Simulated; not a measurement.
Crystal: TiRh3.

```xyz
4
Lattice="3.8220 0.0000 0.0000 0.0000 3.8220 0.0000 0.0000 0.0000 3.8220" Properties=species:S:1:pos:R:3 pbc="T T T"
Rh    1.9110    1.9110    0.0000
Rh    1.9110    0.0000    1.9110
Rh    0.0000    1.9110    1.9110
Ti    0.0000    0.0000    0.0000
```

Base run:

```yaml
Program: an electronic-structure code
Functional: LDA
Potentials_or_basis: all-electron LAPW, scalar-relativistic
Cutoff: 254 eV (chosen from the basis error)
Basis_error_allowed: 0.002 eV/atom
k_mesh: 7 × 7 × 7
Occupations: fermi-dirac, width 0.05 eV
Spin: no spin polarisation
```

Its results: pressure -10.1 GPa.

Question: The run is repeated on the same cell with these changes: functional from LDA to PBEsol. What comes out?

Answer: Pressure -4.3 GPa.

PBEsol binds less tightly than LDA, so the same cell stands under more pressure.

Time and hardware: of two timed runs behind this (inputs of 4 atoms), the shorter took 20 s of wall time and the longer 21 s, on 2 threads of AMD EPYC 7R43 (Zen 3). The hosts were shared with other jobs. The program was a development build.
